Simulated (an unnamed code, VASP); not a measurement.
Fe2Ge: VASP beside the unnamed code

Contents of INCAR:

```
PREC = Accurate ; ENCUT = 520
EDIFF = 1E-6 ; ISMEAR = 0
SIGMA = 0.1 ; LREAL = F
LASPH = T ; NELM = 150
ALGO = Normal ; ISIF = 2
LWAVE = F ; LCHARG = F
ISPIN = 2 ; MAGMOM = 2.68 2.68 0
LORBIT = 11 ; LMAXMIX = 4
GGA = PE ; NBANDS = 26
```

The input KPOINTS:

```
regular mesh
0
Gamma
  1 1 4
```

File POSCAR:

```
Fe2Ge
1.0
    4.1636340796      0.0000000000      0.0000000000
   -2.0818170398      3.6058128850      0.0000000000
    0.0000000000      0.0000000000      2.6264660000
Fe Ge
2 1
Direct
    0.6668018636      0.3392314601      0.5047657910
    0.3300885001      0.6601888185      0.4842923570
    0.0018761686      0.0153568961      0.0098708880
```

Input for the unnamed code:

```yaml
crystal:
  lattice:
    - [4.1636340796, 0.0, 0.0]
    - [-2.0818170398, 3.605812885, 0.0]
    - [0.0, 0.0, 2.626466]
  atoms:
    - { symbol: Fe, position: [0.6668018636, 0.3392314601, 0.504765791], spin: 2.68 }
    - { symbol: Fe, position: [0.3300885001, 0.6601888185, 0.484292357], spin: 2.68 }
    - { symbol: Ge, position: [0.0018761686, 0.0153568961, 0.009870888] }
basis:
  ecutwfc: 420
kpoints:
  mp_grid: { grid: [1, 1, 4] }
hamiltonian:
  xc: pbe
scf:
  occupations: { method: gaussian, width: 0.1 }
  lower_state_search: "off"
  max_iter: 71
output:
  forces: true
  stress: true
  eigenvalues: true
  populations: true
magnetization:
  spin_polarized: true
```

Alike in both runs: task single point; functional PBE; k mesh 1 × 1 × 4; occupations gaussian, width 0.1 eV; collinear spin.

|  | VASP | unnamed code |
| --- | --- | --- |
| version | VASP 6.6.1 | unnamed code |
| potentials or method | VASP PAW PBE potentials, release 64 (Fe, Ge_d) | scalar-relativistic, plane waves, PAW |
| plane-wave cutoff (eV) | 520 | 420 |
| valence electrons in the cell | 30 | 46 |

VASP gave:

```
gap on the k mesh at the Fermi level (eV)                     : none
pressure (GPa)                                                : -24.2
largest component of the traceless stress (GPa)               : 5.36
rms of the force components (eV/Å)                            : 0.081
net moment per atom (μB)                                      : 0.51
size of the moment on the site where the two differ most (μB) : 0.84
```

**Question.** Estimate the unnamed code's values.

**Answer.** gap on the k mesh at the Fermi level (eV): none; pressure (GPa): -21.5; largest component of the traceless stress (GPa): 1.60; rms of the force components (eV/Å): 0.113; net moment per atom (μB): 0.68; size of the moment on the site where the two differ most (μB): 1.11.

The net moments differ so much that the two runs ended in different magnetic states, which moves the other rows too. Site moments also hang on the region over which each program counts them. Atom by atom the forces differ by 0.057 eV/Å (rms over components). A gap of «none» marks a metal or a gap that the smearing closes. The two sets of potentials don't hold the same shells in valence.

Caveats: the k mesh is coarse (spacing up to 1.74 Å⁻¹), so the values aren't converged; so large a pressure means that the cell lies far from this level's equilibrium, or that cutoff or potentials fall short (VASP).

Run times:

- unnamed code: 11 s of wall time on 1 thread (processor not recorded), started by `dft run input.yaml --threads 1 --pin off --max-ram 1331MiB --backend cpu --events-out ev --progress --plain --runs-dir out`.

Each run was timed once on a host shared with other jobs, which can slow it. A time includes anything else that the run computed. The unnamed code was a development build. These times show the scale of the cost.
